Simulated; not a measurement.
CsB3H8, one structure, two calculations

Cell: a computed structure from the Materials Project (it need not be an observed phase).

```
Cs B H
1.0
     9.49762    0.00000    0.00000
     0.00000    4.43671    3.80877
     0.00000   -4.43671    3.80877
Cs B H
2 6 16
Cartesian
  7.1232 -2.8875 3.8197
  2.3744 2.8875 3.8197
  8.0214 2.4501 3.7811
  1.4762 -2.4501 3.7811
  6.2250 2.4501 3.7811
  3.2726 -2.4501 3.7811
  7.1232 0.9339 3.8079
  2.3744 -0.9339 3.8079
  5.8165 2.9805 4.7970
  3.6811 -2.9805 4.7970
  8.4299 2.9805 4.7970
  1.0677 -2.9805 4.7970
  5.8176 2.9281 2.7419
  3.6800 -2.9281 2.7419
  8.4288 2.9281 2.7419
  1.0688 -2.9281 2.7419
  7.1232 0.2645 2.8014
  2.3744 -0.2645 2.8014
  7.1232 0.2825 4.8349
  2.3744 -0.2825 4.8349
  5.6932 1.3007 3.8055
  3.8044 -1.3007 3.8055
  8.5532 1.3007 3.8055
  0.9444 -1.3007 3.8055
```

Sites (sets of like atoms) are named by element and the number of their first atom in this list.

First run. All values are calculated (DFT, PBE, plane waves and PAW, scalar-relativistic, 420 eV cutoff, Γ-centred 4×5×5 k-points, Fermi–Dirac smearing 0.05 eV), not measured.

```json
{"site": "Cs", "atom": "1", "V_zz (10²¹ V/m²)": "1.80", "η": "0.54"}
{"site": "B3", "atom": "3", "V_zz (10²¹ V/m²)": "0.93", "η": "0.77"}
{"site": "B7", "atom": "7", "V_zz (10²¹ V/m²)": "2.15", "η": "0.48"}
{"site": "H9", "atom": "9", "V_zz (10²¹ V/m²)": "1.84", "η": "0.05"}
{"site": "H13", "atom": "13", "V_zz (10²¹ V/m²)": "1.86", "η": "0.05"}
{"site": "H17", "atom": "17", "V_zz (10²¹ V/m²)": "1.88", "η": "0.01"}
{"site": "H19", "atom": "19", "V_zz (10²¹ V/m²)": "1.81", "η": "0.01"}
{"site": "H21", "atom": "21", "V_zz (10²¹ V/m²)": "1.27", "η": "0.67"}
```

Second run. The same atoms and settings, except that the functional is r2SCAN and the cutoff is 500 eV.

**Question.** Given the first result, estimate the second.

**Answer.** 

```csv
site,atom,V_zz,η,change of V_zz
Cs,1,1.95,0.53,+0.15
B3,3,0.93,0.73,0.00
B7,7,2.18,0.48,+0.03
H9,9,1.83,0.05,-0.01
H13,13,1.85,0.05,-0.01
H17,17,1.86,0.01,-0.02
H19,19,1.80,0.01,-0.01
H21,21,1.26,0.68,-0.01
```

The largest change of V_zz is on Cs, from 1.80 to 1.95. In per cent, |V_zz| changes by +8 on Cs, 0 to +1 on B, -1 to 0 on H (all sites that start above 0.5).

Without spin–orbit coupling (the program notes it for Cs) the gradients can shift by some per cent, and by up to a factor of two, as the program warns.
For the second run: The largest force is 0.4 eV/Å, so the atoms aren't at the calculated equilibrium and relaxing them would move these values.

Timing: of two timed runs behind this (inputs of 24 atoms), the shorter needed 50 s of wall time and the longer 1.9 min, on one thread of Arm Neoverse V2. Launch command: `dft run input.yaml --threads 1 --pin off --max-ram 2560MiB --backend cpu --events-out ev --progress --plain --runs-dir out`. The hosts were shared, so the times are rough. The program was a development build.
